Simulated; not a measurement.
# Stress against strain in GaP

```yaml
crystal:
  lattice:
    - [0.00000, 2.72525, 2.72525]
    - [2.72525, 0.00000, 2.72525]
    - [2.72525, 2.72525, 0.00000]
  atoms:
    - { symbol: Ga, position: [0.00000, 0.00000, 0.00000] }
    - { symbol: P, position: [0.75000, 0.75000, 0.75000] }
```

Atom numbers follow the list: Ga1, P2.

The cell is COD entry 9008846, as deposited and not checked against the literature; nothing was relaxed.

The calculation used DFT, PBE, all-electron LAPW, scalar-relativistic.

Settings: a Γ-centred 10×10×10 k mesh, Fermi–Dirac smearing of 0.05 eV, basis error target 0.5 meV/atom, no spin polarisation.

The strain is applied along the Cartesian axes of the cell as listed (the other components stay zero). Fractional coordinates are held (clamped ions).

σ is the change of stress from the unstrained cell, whose pressure is 2.48 GPa (positive in compression); in σ tension is positive, so slopes are stress–strain coefficients at that pressure.

Only quantities that a quadratic follows smoothly over the whole series are listed; rougher ones are left out.

| εzz | σzz (GPa) | σxx (GPa) |
| --- | --- | --- |
| -0.0300 | -4.23 | -2.13 |
| -0.0200 | -2.79 | -1.37 |
| -0.0100 | -1.38 | -0.66 |
| 0.0000 | 0.00 | 0.00 |
| 0.0200 | 2.67 | 1.17 |
| 0.0300 | 3.96 | 1.69 |

Task: Fit the series and read off the stiffness at zero strain.

Result: Least-squares fits y = p0 + p1 x + p2 x² to the rows give σzz (GPa): p1 = 137, p2 = -150; σxx (GPa): p1 = 63.6, p2 = -240. So C11 = 137 GPa and C12 = 64 GPa, which gives B = (C11 + 2 C12)/3 = 88 GPa.

Task: One run, at εzz = 0.0100, is withheld. Predict its row.

Result: The fits give 1.35, 0.61; the run gave 1.35, 0.61.

Timing: 7 timed runs behind this (inputs of 2 atoms) took 25 to 43 s of wall time each (median 32 s), on one thread of Intel Xeon Platinum 8375C (Ice Lake), where recorded. Launch command of the longest: `dft run input.yaml --threads 1 --pin off --max-ram 3072MiB --backend cpu --events-out ev --progress --plain --runs-dir out`. Some hosts were shared, so the times are rough. The program was a development build.
